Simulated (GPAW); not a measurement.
# MgSe (Fm-3m) in GPAW: a series of runs

One crystal, MgSe, is run at these levels: TB-mBJ, LDA; tasks: single point, band structure.

All numbers are computed with GPAW 26.7.0; they aren't measurements. Logs are shortened: lines on timing, memory, paths and dates and some standing lists are left out, and cuts for length are marked. The log counts tension as positive stress, the text compression.

### Step 1. The structure

It takes space group Fm-3m (No. 225, cubic). Conventional cell: a = 5.451 Å, b = 5.451 Å, c = 5.451 Å, α = 90.00°, β = 90.00°, γ = 90.00°. Se (site symmetry m-3m) is surrounded by 6 Mg at 2.73 Å. Mg (site symmetry m-3m) is surrounded by 6 Se at 2.73 Å.

### Step 2. Single point, TB-mBJ

The input, run.py:

```python
from ase import Atoms
from ase.dft.bandgap import bandgap
from ase.io import write
from gpaw import GPAW, PW

atoms = Atoms(['Se', 'Mg'],
              cell=[[0.0, 2.7255, 2.7255],
                    [2.7255, 0.0, 2.7255],
                    [2.7255, 2.7255, 0.0]],
              scaled_positions=[[0.5, 0.5, 0.5],
                                [0.0, 0.0, 0.0]],
              pbc=True)

calc = GPAW(mode=PW(800),
            xc='TB09',
            kpts={'size': (8, 8, 8), 'gamma': True},
            occupations={'name': 'fermi-dirac', 'width': 0.05},
            nbands=16,
            convergence={'density': 1e-05, 'energy': 1e-05},
            eigensolver='cg',
            maxiter=150,
            txt='gpaw.txt')
atoms.calc = calc
energy = atoms.get_potential_energy()
calc.write('gs.gpw')
write('result.traj', atoms)
print('Fermi level:', round(calc.get_fermi_level(), 4), 'eV')
print(f'Gap: {bandgap(calc)[0]:.4f} eV, direct: {bandgap(calc, direct=True)[0]:.4f} eV')
```

Potentials or basis: GPAW PAW data sets for LDA (gpaw-data 1.2.1), pw.

Run with:

```bash
$ OMP_NUM_THREADS=1 python run.py
```

gpaw.txt:

```text
___ ___ ___ _ _ _
 |   |   |_  | | | |
 | | | | | . | | | |
 |__ |  _|___|_____|  26.7.0
 |___|_|

Input parameters:
  convergence: {density: 1e-05,
                energy: 1e-05}
  eigensolver: cg
  kpts: {gamma: True,
         size: (8, 8, 8)}
  maxiter: 150
  mode: {ecut: 800.0,
         name: pw}
  nbands: 16
  occupations: {name: fermi-dirac,
                width: 0.05}
  xc: TB09

System changes: positions, numbers, cell, pbc, initial_charges, initial_magmoms

Initialize ...

species:
  Se:
    name:    Selenium
    Z:       34.0
    valence: 6
    core:    28
    charge:  0.0  # [|e|]
    compensation charges:
      type: gauss
      rc: 0.27  # [Å]
      lmax: 2
    cutoffs:
      filter: 1.77  # [Å]
      core: 2.67  # [Å]
    projectors
    | kind |    occ | energy [eV] | rcut [Å] |
    |------|--------|-------------|----------|
    |   4s |  2.000 |     -17.472 |    0.847 |
    |   4p |  4.000 |      -6.656 |    1.005 |
    |    s |        |       9.739 |    0.847 |
    |    p |        |      20.555 |    1.005 |
    |    d |        |       0.000 |    0.847 |

    Using partial waves for Se as LCAO basis

  Mg:
    name:    Magnesium
    Z:       12.0
    valence: 10
    core:    2
    charge:  0.0  # [|e|]
    compensation charges:
      type: gauss
      rc: 0.33  # [Å]
      lmax: 2
    cutoffs:
      filter: 1.86  # [Å]
      core: 0.54  # [Å]
    projectors
    | kind |    occ | energy [eV] | rcut [Å] |
    |------|--------|-------------|----------|
    |   2s |  2.000 |     -79.291 |    1.090 |
    |   3s |  2.000 |      -4.782 |    1.090 |
    |   2p |  6.000 |     -46.725 |    1.085 |
    |   3p |  0.000 |      -1.374 |    1.085 |
    |    d |        |       0.000 |    1.037 |

    Using partial waves for Mg as LCAO basis

Reference energy: -71444.403657  # eV

Spin-paired calculation

Convergence criteria:
 Maximum [total energy] change in last 3 cyles: 1e-05 eV / valence electron
 Maximum integral of absolute [dens]ity change: 1e-05 electrons / valence electron
 Maximum integral of absolute [eigenst]ate change: 4e-08 eV^2 / valence electron
 Maximum number of scf [iter]ations: 150
 (Square brackets indicate name in SCF output, whereas a 'c' in
 the SCF output indicates the quantity has converged.)

Symmetries present (total): 48

  ( 1  0  0)  ( 1  0  0)  ( 1  0  0)  ( 1  0  0)  ( 1  0 -1)  ( 1  0 -1)
  ( 1  0 -1)  ( 1 -1  0)  ( 0  1  0)  ( 0  0  1)  ( 1  0  0)  ( 1 -1  0)
  ( 1 -1  0)  ( 1  0 -1)  ( 0  0  1)  ( 0  1  0)  ( 1 -1  0)  ( 1  0  0)

  ( 1  0 -1)  ( 1  0 -1)  ( 1 -1  0)  ( 1 -1  0)  ( 1 -1  0)  ( 1 -1  0)
  ( 0  1 -1)  ( 0  0 -1)  ( 1  0  0)  ( 1  0 -1)  ( 0 -1  1)  ( 0 -1  0)
  ( 0  0 -1)  ( 0  1 -1)  ( 1  0 -1)  ( 1  0  0)  ( 0 -1  0)  ( 0 -1  1)

  ( 0  1  0)  ( 0  1  0)  ( 0  1  0)  ( 0  1  0)  ( 0  1 -1)  ( 0  1 -1)
  ( 1  0  0)  ( 0  1 -1)  ( 0  0  1)  (-1  1  0)  ( 1  0 -1)  ( 0  1  0)
  ( 0  0  1)  (-1  1  0)  ( 1  0  0)  ( 0  1 -1)  ( 0  0 -1)  (-1  1  0)

  ( 0  1 -1)  ( 0  1 -1)  ( 0  0  1)  ( 0  0  1)  ( 0  0  1)  ( 0  0  1)
  ( 0  0 -1)  (-1  1  0)  ( 1  0  0)  ( 0  1  0)  ( 0 -1  1)  (-1  0  1)
  ( 1  0 -1)  ( 0  1  0)  ( 0  1  0)  ( 1  0  0)  (-1  0  1)  ( 0 -1  1)

  ( 0  0 -1)  ( 0  0 -1)  ( 0  0 -1)  ( 0  0 -1)  ( 0 -1  1)  ( 0 -1  1)
  ( 1  0 -1)  ( 0  1 -1)  ( 0 -1  0)  (-1  0  0)  ( 1 -1  0)  ( 0  0  1)
  ( 0  1 -1)  ( 1  0 -1)  (-1  0  0)  ( 0 -1  0)  ( 0 -1  0)  (-1  0  1)

  ( 0 -1  1)  ( 0 -1  1)  ( 0 -1  0)  ( 0 -1  0)  ( 0 -1  0)  ( 0 -1  0)
  ( 0 -1  0)  (-1  0  1)  ( 1 -1  0)  ( 0  0 -1)  ( 0 -1  1)  (-1  0  0)
  ( 1 -1  0)  ( 0  0  1)  ( 0 -1  1)  (-1  0  0)  ( 1 -1  0)  ( 0  0 -1)

  (-1  1  0)  (-1  1  0)  (-1  1  0)  (-1  1  0)  (-1  0  1)  (-1  0  1)
  ( 0  1  0)  ( 0  1 -1)  (-1  0  1)  (-1  0  0)  ( 0  0  1)  ( 0 -1  1)
  ( 0  1 -1)  ( 0  1  0)  (-1  0  0)  (-1  0  1)  ( 0 -1  1)  ( 0  0  1)

  (-1  0  1)  (-1  0  1)  (-1  0  0)  (-1  0  0)  (-1  0  0)  (-1  0  0)
  (-1  1  0)  (-1  0  0)  ( 0  0 -1)  ( 0 -1  0)  (-1  1  0)  (-1  0  1)
  (-1  0  0)  (-1  1  0)  ( 0 -1  0)  ( 0  0 -1)  (-1  0  1)  (-1  1  0)

512 k-points: 8 x 8 x 8 Monkhorst-Pack grid + [1/16,1/16,1/16]
29 k-points in the irreducible part of the Brillouin zone
       k-points in crystal coordinates                weights
   0:     0.00000000    0.00000000    0.00000000          1/512
   1:     0.12500000    0.12500000    0.00000000          6/512
   2:     0.12500000    0.12500000    0.12500000          8/512
   3:     0.25000000    0.12500000    0.12500000         12/512
   4:     0.25000000    0.25000000    0.00000000          6/512
   5:     0.25000000    0.25000000    0.12500000         24/512
   6:     0.25000000    0.25000000    0.25000000          8/512
   7:     0.37500000    0.25000000   -0.37500000         24/512
   8:     0.37500000    0.25000000    0.12500000         24/512
   9:     0.37500000    0.25000000    0.25000000         24/512
          ...
  28:     0.50000000    0.50000000    0.50000000          4/512

Wave functions: Plane wave expansion
  Cutoff energy: 800.000 eV
  Number of coefficients (min, max): 2045, 2120
  Pulay-stress correction: 0.000000 eV/Ang^3 (de/decut=0.000000)
  Using FFTW library
  ScaLapack parameters: grid=1x1, blocksize=None
  Wavefunction extrapolation:
    Improved wavefunction reuse through dual PAW basis

Occupation numbers: Fermi-Dirac:
  width: 0.0500  # eV

Eigensolver
   CG(niter=4, rtol=3.0e-01)

Densities:
  Coarse grid: 27*27*27 grid
  Fine grid: 54*54*54 grid
  Total Charge: 0.000000

Density mixing:
  Method: separate
  Backend: msr1
  Linear mixing parameter: 0.05
  old densities: 10
  Width of damping distribution: 1.1
  Damping of long wavelength oscillations: 20

Hamiltonian:
  XC and Coulomb potentials evaluated on a 54*54*54 grid
  Using the TB09 Exchange-Correlation functional
  External potential:
    NoExternalPotential

XC parameters: TB09 with 2 nearest neighbor stencil

Number of atoms: 2
Number of atomic orbitals: 12
Number of bands in calculation: 16
Number of valence electrons: 16
Bands to converge: occupied

... initialized

Initializing position-dependent things.

Density initialized from atomic densities
Creating initial wave functions:
  12 bands from LCAO basis set
  4 bands from random numbers

                Se

       Mg

Atomic positions and initial magnetic moments

Positions:
   0 Se     2.725500    2.725500    2.725500    ( 0.0000,  0.0000,  0.0000)
   1 Mg     0.000000    0.000000    0.000000    ( 0.0000,  0.0000,  0.0000)

Unit cell:
           periodic     x           y           z      points  spacing
  1. axis:    yes    0.000000    2.725500    2.725500    27     0.1166
  2. axis:    yes    2.725500    0.000000    2.725500    27     0.1166
  3. axis:    yes    2.725500    2.725500    0.000000    27     0.1166

  Lengths:   3.854439   3.854439   3.854439
  Angles:   60.000000  60.000000  60.000000

Effective grid spacing dv^(1/3) = 0.1272

iter:   1  2721.724268
iter:   2  2718.940449   +1.46  -1.26
iter:   3  2720.955963   +0.51  -1.18
iter:   4  2721.147787   -0.26  -1.11
iter:   5  2722.004065   -1.41  -1.14
iter:   6  2723.019238   -1.52  -1.21
iter:   7  2724.348619   -1.32  -1.31
iter:   8  2726.122394   -1.17  -1.46
iter:   9  2726.641030   -1.71  -1.63
iter:  10  2726.496535   -2.02  -2.02
iter:  11  2726.246493   -2.71  -2.28
iter:  12  2726.229377   -3.29  -2.56
iter:  13  2726.037377   -3.16  -2.49
iter:  14  2725.649429   -2.65  -2.69
iter:  15  2725.752125   -2.90  -2.98
iter:  16  2725.718038   -3.58  -3.20
iter:  17  2725.739035   -4.15  -3.56
iter:  18  2725.719856   -4.29  -3.54
iter:  19  2725.724584   -4.63  -3.93
iter:  20  2725.719039   -5.05  -4.57
iter:  21  2725.720978   -5.98  -4.50
iter:  22  2725.720578   -6.68  -4.79
iter:  23  2725.721861   -7.62c -4.71
iter:  24  2725.722786   -7.34  -5.29c
iter:  25  2725.722968   -7.85c -5.64c
iter:  26  2725.722970   -8.76c -5.74c
iter:  27  2725.722889c  -8.72c -5.85c

Converged after 27 iterations.

Dipole moment: (0.000000, 0.000000, 0.000000) |e|*Ang

Energy contributions relative to reference atoms: (reference = -71444.403657)

Kinetic:         +7.725220
Potential:       -4.108861
External:        +0.000000
XC:            +2722.412319
Entropy (-ST):   -0.000000
Local:           -0.305789
SIC:             +0.000000
--------------------------
Free energy:   +2725.722889
Extrapolated:  +2725.722889

Showing only first 2 kpts
 Kpt  Band  Eigenvalues  Occupancy
  0     6      4.76942    2.00000
  0     7      4.76942    2.00000
  0     8      8.57444    0.00000
  0     9     12.58499    0.00000

  1     6      4.44296    2.00000
  1     7      4.44296    2.00000
  1     8      9.73546    0.00000
  1     9     11.70410    0.00000

Fermi level: 5.92342

Gap: 2.750 eV
Transition (v -> c):
  (s=0, k=0, n=7, [0.00, 0.00, 0.00]) -> (s=0, k=24, n=8, [0.50, 0.50, 0.00])
Direct/indirect transitions are different
Direct gap: 3.805 eV
Transition at: (s=0, k=0, n=7, [0.00, 0.00, 0.00])
Writing to gs.gpw (mode='')
```

stdout:

```text
Fermi level: 5.9234 eV
Gap: 2.7499 eV, direct: 3.8050 eV
```

It took 53 s on 1 thread of Arm Neoverse V2, shared host; peak memory 0.25 GiB.

What came out:

```
Band gap on the k mesh : 2.75 eV, indirect (least direct gap 3.81 eV)
```

Caveat: a model potential gives levels but no total energy. A k mesh can miss the band edges.

[end of part 1 of 2]
